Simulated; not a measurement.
# Field gradients of TaBe₁₂ from run to run

Cell of run 1: a Materials Project structure (computed, not necessarily an observed phase), taken as it stands.

```cif
data_TaBe12
_symmetry_space_group_name_H-M 'I4/mmm'
_symmetry_Int_Tables_number 139
_cell_length_a 7.3063
_cell_length_b 7.3063
_cell_length_c 4.2085
_cell_angle_alpha 90.000
_cell_angle_beta 90.000
_cell_angle_gamma 90.000
loop_
_atom_site_label
_atom_site_type_symbol
_atom_site_symmetry_multiplicity
_atom_site_Wyckoff_symbol
_atom_site_fract_x
_atom_site_fract_y
_atom_site_fract_z
Ta Ta 2 a 0.0000 0.0000 0.0000
Be2 Be 8 i 0.6482 0.0000 0.0000
Be3 Be 8 f 0.2500 0.2500 0.2500
Be5 Be 8 j 0.2153 0.0000 0.5000
```

One atom of each set is listed; the run and its k-mesh use a cell of 13 atoms with edges of 5.58, 5.58, 5.58 Å.

All runs are DFT with the program (plane waves and PAW, scalar-relativistic unless spin–orbit coupling is named, Γ-centred meshes, Fermi–Dirac smearing where given) in this cell.

Run 1: PBE, atoms as given; 420 eV, 9×9×9 k-points, smearing 0.05 eV.
Run 2: r2SCAN, atoms as given; 500 eV, 9×9×9 k-points, smearing 0.05 eV.
Run 3: PBE with spin–orbit coupling, atoms as given; 420 eV, 9×9×9 k-points, smearing 0.05 eV.

| run | Ta V_zz (η) | Be2 V_zz (η) | Be3 V_zz (η) | Be5 V_zz (η) |
| --- | --- | --- | --- | --- |
| 1 | -6.74 (0.00) | 0.29 (0.62) | 0.15 (0.62) | 0.21 (0.73) |
| 2 | ? | ? | ? | ? |
| 3 | -7.26 (0.00) | 0.29 (0.62) | 0.15 (0.63) | 0.21 (0.72) |

V_zz in 10²¹ V/m².

(1) Estimate the row of run 2.

Answers

(1) Ta: -6.20 (0.00); Be2: 0.27 (0.57); Be3: 0.15 (0.49); Be5: 0.19 (0.78). It lies nearest to run 1, from whose tensors on these sites it differs by 0.54 at most (largest principal value of the difference, on Ta). Taken one at a time, the functional (r2SCAN with its higher cutoff) moves the tensors on these sites by up to 0.54 (largest principal value of the change, on Ta), spin–orbit coupling by 0.51 (Ta). Without a gap such differences can lie within the error of the k-mesh, so this order isn't firm.

With these PAW files V_zz is typically within 2 to 3 % of all-electron values, but misses above 10 % occur on Ta. In runs 1, 2, 3 there is no gap above 0.1 eV, so the gradients can move by 10 % or more with the k-mesh.

Time and hardware: 3 timed runs behind this (inputs of 13 atoms) took 20 s to 2.6 min of wall time each, on one thread of Arm Neoverse V2. Launch command: `dft run input.yaml --threads 1 --pin off --max-ram 2560MiB --backend cpu --events-out ev --progress --plain --runs-dir out`. The hosts were shared with other jobs. The program was a development build.
